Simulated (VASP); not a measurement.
# GaSb (F-43m) in VASP: further runs

Runs on GaSb. Level: BLYP+D4. Tasks: single point.

Everything below comes from runs of VASP 6.6.1. Logs are shortened: lines on timing, memory, paths and dates and some standing lists are left out, and cuts for length are marked.

**The experiment to reproduce.**

A printed reference work, data compilation reports, for a bulk crystal of GaSb at 4.2 K: band gap 0.811 eV (direct).

How close the calculation comes is told below.

### Step 1. The cell of the first run

The structure is cubic, space group F-43m (No. 216). Conventional cell: a = 6.077 Å, b = 6.077 Å, c = 6.077 Å, α = 90.00°, β = 90.00°, γ = 90.00°. Sb (site symmetry -43m) has 4 Ga at 2.63 Å within 3.5 Å. Ga (site symmetry -43m) has 4 Sb at 2.63 Å within 3.5 Å.

### Step 2. Single point, BLYP+D4

Contents of INCAR:

```
  PREC = Accurate
  ENCUT = 520
  EDIFF = 1E-6
  ISMEAR = -1
  SIGMA = 0.05
  LREAL = F
  LASPH = T
  NELM = 100
  ALGO = Normal
  ISIF = 2
  LWAVE = F
  LCHARG = F
  GGA = B5
  ALDAX = 1.0
  AGGAX = 1.0
  AGGAC = 1.0
  ALDAC = 0.0
  IVDW = 13
  VDW_S6 = 1.0
  VDW_S8 = 2.34076671
  VDW_A1 = 0.44488865
  VDW_A2 = 4.0933009
  NBANDS = 16
```

Contents of KPOINTS:

```
regular mesh
0
Gamma
  8 8 8
```

Contents of POSCAR:

```
GaSb
1.0
    0.0000000000      3.0384691801      3.0384691801
    3.0384691801      0.0000000000      3.0384691801
    3.0384691801      3.0384691801      0.0000000000
Sb Ga
1 1
Direct
    0.7500000000      0.7500000000      0.7500000000
    0.0000000000      0.0000000000      0.0000000000
```

Potentials or basis: VASP PAW PBE potentials, release 64 (Sb, Ga_d).

Run with:

```bash
> cat potpaw_PBE.64/Sb/POTCAR potpaw_PBE.64/Ga_d/POTCAR > POTCAR
> mpirun -np 1 vasp_std > vasp.out
```

OUTCAR:

```text
PREC = Accurate
   ENCUT = 520
   EDIFF = 1E-6
   ISMEAR = -1
   LREAL = F
   LASPH = T
   NELM = 100
   ISIF = 2
   GGA = B5
   IVDW = 13

 ion  position               nearest neighbor table
   1  0.750  0.750  0.750-   2 2.63   2 2.63   2 2.63   2 2.63
   2  0.000  0.000  0.000-   1 2.63   1 2.63   1 2.63   1 2.63

  LATTYP: Found a face centered cubic cell.
 ALAT       =     6.0769383602

  Lattice vectors:

 A1 = (   0.0000000000,   3.0384691801,   3.0384691801)
 A2 = (   3.0384691801,   0.0000000000,   3.0384691801)
 A3 = (   3.0384691801,   3.0384691801,   0.0000000000)

Analysis of symmetry for initial positions (statically):
=====================================================================
 Subroutine PRICEL returns:
 Original cell was already a primitive cell.

 Routine SETGRP: Setting up the symmetry group for a
 face centered cubic supercell.

 Subroutine GETGRP returns: Found 24 space group operations
 (whereof 24 operations were pure point group operations)
 out of a pool of 48 trial point group operations.

The static configuration has the point symmetry T_d .

Analysis of symmetry for dynamics (positions and initial velocities):
=====================================================================
 Subroutine PRICEL returns:
 Original cell was already a primitive cell.

 Routine SETGRP: Setting up the symmetry group for a
 face centered cubic supercell.

 Subroutine GETGRP returns: Found 24 space group operations
 (whereof 24 operations were pure point group operations)
 out of a pool of 48 trial point group operations.

The dynamic configuration has the point symmetry T_d .

 Subroutine INISYM returns: Found 24 space group operations
 (whereof 24 operations are pure point group operations),
 and found     1 'primitive' translations

----------------------------------------------------------------------------------------

                                     Primitive cell

  volume of cell :      56.1041

  direct lattice vectors                    reciprocal lattice vectors
     0.000000000  3.038469180  3.038469180    -0.164556548  0.164556548  0.164556548
     3.038469180  0.000000000  3.038469180     0.164556548 -0.164556548  0.164556548
     3.038469180  3.038469180  0.000000000     0.164556548  0.164556548 -0.164556548

  length of vectors
     4.297044323  4.297044323  4.297044323     0.285020302  0.285020302  0.285020302

  position of ions in fractional coordinates (direct lattice)
     0.750000000  0.750000000  0.750000000
     0.000000000  0.000000000  0.000000000

  ion indices of the primitive-cell ions
   primitive index   ion index
                 1           1
                 2           2

----------------------------------------------------------------------------------------

 KPOINTS: regular mesh

Automatic generation of k-mesh.
 Grid dimensions read from file:
 generate k-points for:    8    8    8

 Generating k-lattice:

  Cartesian coordinates                     Fractional coordinates (reciprocal lattice)
    -0.020569569  0.020569569  0.020569569     0.125000000  0.000000000  0.000000000
     0.020569569 -0.020569569  0.020569569     0.000000000  0.125000000  0.000000000
     0.020569569  0.020569569 -0.020569569     0.000000000  0.000000000  0.125000000

  Length of vectors
     0.035627538  0.035627538  0.035627538

  Shift w.r.t. Gamma in fractional coordinates (k-lattice)
     0.000000000  0.000000000  0.000000000

 Subroutine IBZKPT returns following result:
 ===========================================

 Found     29 irreducible k-points:

 Following reciprocal coordinates:
            Coordinates               Weight
  0.000000  0.000000  0.000000      1.000000
  0.125000  0.000000  0.000000      8.000000
  0.250000  0.000000  0.000000      8.000000
  0.375000  0.000000  0.000000      8.000000
  0.500000  0.000000  0.000000      4.000000
  0.125000  0.125000  0.000000      6.000000
[... 16 lines left out ...]
  0.500000  0.250000  0.125000     48.000000
 -0.375000  0.250000  0.125000     24.000000
 [... further k-points ...]
   k-points           NKPTS =     29   k-points in BZ     NKDIM =     29   number of bands    NBANDS=     16
   number of dos      NEDOS =    301   number of ions     NIONS =      2
   total plane-waves  NPLWV =  32768
   dimension x,y,z NGX =    32 NGY =   32 NGZ =   32
   dimension x,y,z NGXF=    64 NGYF=   64 NGZF=   64
   ions per type =               1   1
   NGX,Y,Z   is equivalent  to a cutoff of  12.38, 12.38, 12.38 a.u.
   NGXF,Y,Z  is equivalent  to a cutoff of  24.76, 24.76, 24.76 a.u.
 SYSTEM =  unknown system
   PREC   = accura    normal or accurate (medium, high low for compatibility)
   ISTART =      0    job   : 0-new  1-cont  2-samecut
   ICHARG =      2    charge: 1-file 2-atom 10-const
   ISPIN  =      1    spin polarized calculation?
   LNONCOLLINEAR =      F non collinear calculations
   LSORBIT =      F    spin-orbit coupling
   LASPH  =      T    aspherical Exc in radial PAW
   ENCUT  =  520.0 eV  38.22 Ry    6.18 a.u.   7.99  7.99  7.99*2*pi/ulx,y,z
   NELM   =    100;   NELMIN=  2; NELMDL= -5     # of ELM steps
   EDIFF  = 0.1E-05   stopping-criterion for ELM
   LREAL  =      F    real-space projection
   EDIFFG = 0.1E-04   stopping-criterion for IOM
   NSW    =      0    number of steps for IOM
   IBRION =     -1    ionic relax: 0-MD 1-quasi-New 2-CG
   NFREE  =      0    steps in history (QN), initial steepest desc. (CG)
   ISIF   =      2    stress and relaxation
   ISYM   =      2    0-nonsym 1-usesym 2-fastsym
   POTIM  = 0.5000    time-step for ionic-motion
   TEBEG  =    0.0;   TEEND  =   0.0 temperature during run
   PSTRESS=    0.0 pullay stress
   NELECT =      18.0000    total number of electrons
   NUPDOWN=      -1.0000    fix difference up-down
   EMIN   =  10.00;   EMAX   =-10.00  energy-range for DOS
   EFERMI =   0.00;   METHOD = LEGACY
   ISMEAR =    -1;   SIGMA  =   0.05  broadening in eV -4-tet -1-fermi 0-gaus
   EFERMI_NEDOS =   21; number of points for ismear=-14 and -15
   IALGO  =     38    algorithm
   IMIX   =      4    mixing-type and parameters
     AMIX     =   0.40;   BMIX     =  1.00
     AMIX_MAG =   1.60;   BMIX_MAG =  1.00
  volume/ion in A,a.u.               =      28.05       189.30
  Fermi-wavevector in a.u.,A,eV,Ry     =   1.120730  2.117872 17.089391  1.256035
  Thomas-Fermi vector in A             =   2.257378
   LORBIT       =      0    0 simple, 1 ext, 2 COOP (PROOUT), +10 PAW based schemes
   GGA     = B5    functional components
   LHFCALC =     F    Hartree Fock is set to
   AEXX    =    0.0000 exact exchange contribution
   IVDW    =    13    specifies the selected vdW correction
   LEPSILON=     F    determine dielectric tensor
   LRPA    =     F    only Hartree local field effects (RPA)
 non-spin polarized calculation
  energy-cutoff  :      520.00
  volume of cell :       56.10
 maximum number of plane-waves:      1540
   NGX = 15   NGY = 15   NGZ = 15

 number of electron      17.9999985 magnetization

 Free energy of the ion-electron system (eV)
  ---------------------------------------------------
  ext. energy  EPLUGINS =         0.00000000
  ---------------------------------------------------
  free energy    TOTEN  =        -5.96594441 eV

  energy without entropy =       -5.96546525  energy(sigma->0) =       -5.96570483

 E-fermi :   5.5804     XC(G=0):  -8.6013

 val. band max:        5.5461540348   @ k =   0.0000   0.0000   0.0000
 cond. band min:       5.9508045382   @ k =   0.5000   0.0000   0.0000
 fundamental gap:      0.4046505035
 Fermi energy:         5.5803990410

 k-point     1 :       0.0000    0.0000    0.0000
  band No.  band energies     occupation
      1      -9.6309      2.00000
      2      -9.6309      2.00000
      3      -9.6309      2.00000
      4      -9.5774      2.00000
      5      -9.5774      2.00000
      6      -6.1139      2.00000
[... 8 lines left out ...]
     15      14.2982      0.00000
     16      14.2982      0.00000

 k-point     2 :       0.1250    0.0000    0.0000
  band No.  band energies     occupation
      1      -9.6354      2.00000
      2      -9.6289      2.00000
      3      -9.6289      2.00000
      4      -9.5777      2.00000
      5      -9.5777      2.00000
      6      -5.9511      2.00000
[... 8 lines left out ...]
     15      13.5036      0.00000
     16      13.5036      0.00000

 k-point     3 :       0.2500    0.0000    0.0000
  band No.  band energies     occupation
      1      -9.6461      2.00000
      2      -9.6246      2.00000
      3      -9.6246      2.00000
      4      -9.5779      2.00000
      5      -9.5779      2.00000
      6      -5.4874      2.00000
[... 8 lines left out ...]
     15      13.2872      0.00000
     16      13.2872      0.00000

 k-point     4 :       0.3750    0.0000    0.0000
  band No.  band energies     occupation
      1      -9.6565      2.00000
      2      -9.6208      2.00000
      3      -9.6208      2.00000
      4      -9.5776      2.00000
      5      -9.5776      2.00000
      6      -4.8433      2.00000
[... 8 lines left out ...]
     15      14.2380      0.00000
     16      14.2380      0.00000
[... 324 lines left out ...]
 k-point    22 :       0.3750    0.2500    0.1250
  band No.  band energies     occupation
      1      -9.6566      2.00000
      2      -9.6195      2.00000
      3      -9.6180      2.00000
      4      -9.5817      2.00000
      5      -9.5761      2.00000
      6      -5.0823      2.00000
[... 8 lines left out ...]
     15      14.8079      0.00000
     16      15.0054      0.00000

 k-point    23 :       0.5000    0.2500    0.1250
  band No.  band energies     occupation
      1      -9.6636      2.00000
      2      -9.6168      2.00000
      3      -9.6144      2.00000
      4      -9.5816      2.00000
      5      -9.5766      2.00000
      6      -4.4638      2.00000
[... 8 lines left out ...]
     15      14.4765      0.00000
     16      15.9389      0.00000

 k-point    24 :      -0.3750    0.2500    0.1250
  band No.  band energies     occupation
      1      -9.6662      2.00000
      2      -9.6161      2.00000
      3      -9.6129      2.00000
      4      -9.5808      2.00000
      5      -9.5773      2.00000
      6      -4.0945      2.00000
[... 8 lines left out ...]
     15      15.4215      0.00000
     16      15.9001      0.00000

 [... further k-points ...]

------------------------ aborting loop because EDIFF is reached ----------------------------------------

  DFT-D4 for vdW energy calculation

  Edisp (eV):   -1.62599

  FORCE on cell =-STRESS in cart. coord.  units (eV):
  Direction    XX          YY          ZZ          XY          YZ          ZX
  --------------------------------------------------------------------------------------
  -------------------------------------------------------------------------------------
  Total       0.59740     0.59740     0.59740    -0.00000     0.00000     0.00000
  in kB      17.06008    17.06008    17.06008    -0.00000     0.00000     0.00000
  external pressure =       17.06 kB  Pullay stress =        0.00 kB

 VOLUME and BASIS-vectors are now :
 -----------------------------------------------------------------------------
  energy-cutoff  :      520.00
  volume of cell :       56.10
      direct lattice vectors                 reciprocal lattice vectors
     0.000000000  3.038469180  3.038469180    -0.164556548  0.164556548  0.164556548
     3.038469180  0.000000000  3.038469180     0.164556548 -0.164556548  0.164556548
     3.038469180  3.038469180  0.000000000     0.164556548  0.164556548 -0.164556548

 POSITION                                       TOTAL-FORCE (eV/Angst)
 -----------------------------------------------------------------------------------
      4.55770      4.55770      4.55770        -0.000000     -0.000000     -0.000000
      0.00000      0.00000      0.00000         0.000000      0.000000      0.000000
 -----------------------------------------------------------------------------------
    total drift:                               -0.000001     -0.000001     -0.000002

  FREE ENERGIE OF THE ION-ELECTRON SYSTEM (eV)
  ---------------------------------------------------
  free  energy   TOTEN  =        -7.5919350679 eV

  energy  without entropy=       -7.5914559078  energy(sigma->0) =       -7.59169549
```

Run time: 18 s. Hardware: 1 thread of AMD EPYC 9R45 (Zen 5), shared host; peak memory 0.16 GiB.

What came out:

```
Free energy                : -7.5919 eV
Pressure                   : 1.7 GPa
Dispersion energy per atom : -0.813 eV
```

Caveat: the PAW data sets were made with another functional, which shifts forces and pressure a little; spin-orbit coupling is left out, which moves the levels of the heavy elements; pairwise dispersion overbinds metals, which lowers pressure and volume.

(Part 1 of 2 ends here.)
